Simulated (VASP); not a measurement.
CrN:

```
CELL_PARAMETERS angstrom
0.00000 2.19986 2.19986
2.19986 0.00000 2.19986
2.19986 2.19986 0.00000
ATOMIC_POSITIONS crystal
Cr 0.75000 0.75000 0.75000
N 0.00000 0.00000 0.00000
```

The cell comes from a database or a generator and needn't be the stable form of this composition.

| Item | Value |
| --- | --- |
| Program | VASP 6.6.1 |
| Task | relaxation of cell and atoms |
| Functional | LDA |
| Potentials or basis | VASP PAW LDA potentials, release 64 (Cr_pv, N) |
| Cutoff | 600 eV |
| k mesh | 8 × 8 × 8 |
| Occupations | fermi-dirac, width 0.05 eV |
| Spin | collinear spin, ferromagnetic start |
| Starting moments | [3.0, 0.0] μB |

At the start: pressure -18.6 GPa; volume 10.65 Å³/atom.

Problem. Where does the relaxation end?

Solution. Over 4 steps the energy falls by 60.0 meV/atom and the volume is 9.71 Å³/atom (-8.8 %); space group F-43m (No. 216, to 0.05 Å); moment 1.14 μB per cell.

The path:
```csv
step,energy change (eV),largest force (eV/Å),pressure (GPa),volume (Å³)
1,0.0000,0.0000,-18.64,21.29
2,0.0346,0.0000,31.56,17.70
3,-0.1199,0.0000,-0.45,19.46
4,-0.1199,0.0000,0.02,19.43
```

Final structure:
```cif
data_structure
_symmetry_space_group_name_H-M 'P 1'
_symmetry_Int_Tables_number 1
_cell_length_a 3.0174
_cell_length_b 3.0174
_cell_length_c 3.0174
_cell_angle_alpha 60.000
_cell_angle_beta 60.000
_cell_angle_gamma 60.000
_cell_volume 19.43
loop_
_atom_site_label
_atom_site_type_symbol
_atom_site_fract_x
_atom_site_fract_y
_atom_site_fract_z
_atom_site_occupancy
Cr1 Cr 0.75000 0.75000 0.75000 1
N1 N 0.00000 0.00000 0.00000 1
```

Caveat: a cell with one magnetic atom can't hold antiferromagnetic order, which such compounds often take.

Timing: the LDA cell relaxation behind this (2 atoms in its input) took 63 s (wall time) on one MPI rank of Intel Xeon Platinum 8488C (Sapphire Rapids). Launch command: `mpirun -np 1 vasp_std > vasp.out`. The host was shared with other jobs.
